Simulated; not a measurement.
Computed with an electronic-structure code, DFT PBE, scalar-relativistic, plane waves, PAW. Settings: cutoff 420 eV, Γ-centred meshes no coarser than 0.19 Å⁻¹ for metals and 0.3 Å⁻¹ for insulators (2π included), Gaussian smearing.

All energies are static (0 K, no zero-point motion). The comparison covers the computed candidates alone. The k mesh leaves about 4 meV/atom of noise in metals. No run is spin-polarised.

6 distinct structures were compared, and only named types are asked about.

Question: Which is lower for CaB₂, the ThSi2 or the MoSi2 (C11b) structure, and by how much?

Answer: The ThSi2 structure, by 793 meV/atom. It takes 12.3 Å³/atom against 12.1.

Question: Which is lower for CaB₂, the ThSi2 or the AlB2 structure, and by how much?

Answer: The AlB2 structure, by 289 meV/atom. It takes 12.2 Å³/atom against 12.3.

Question: Which is lower for CaB₂, the AlB2 or the MoSi2 (C11b) structure, and by how much?

Answer: The AlB2 structure, by 1081 meV/atom. It takes 12.2 Å³/atom against 12.1.

Time and hardware: 9 of the runs behind this (PBE cell relaxation) took 10 s to 3.4 min of wall time each (median 59 s), on 1 to 2 threads of Arm Neoverse V1 or Intel Xeon at 2.5 GHz (Skylake/Cascade Lake), where recorded. Some hosts were shared, so the times are rough. The program was a development build.
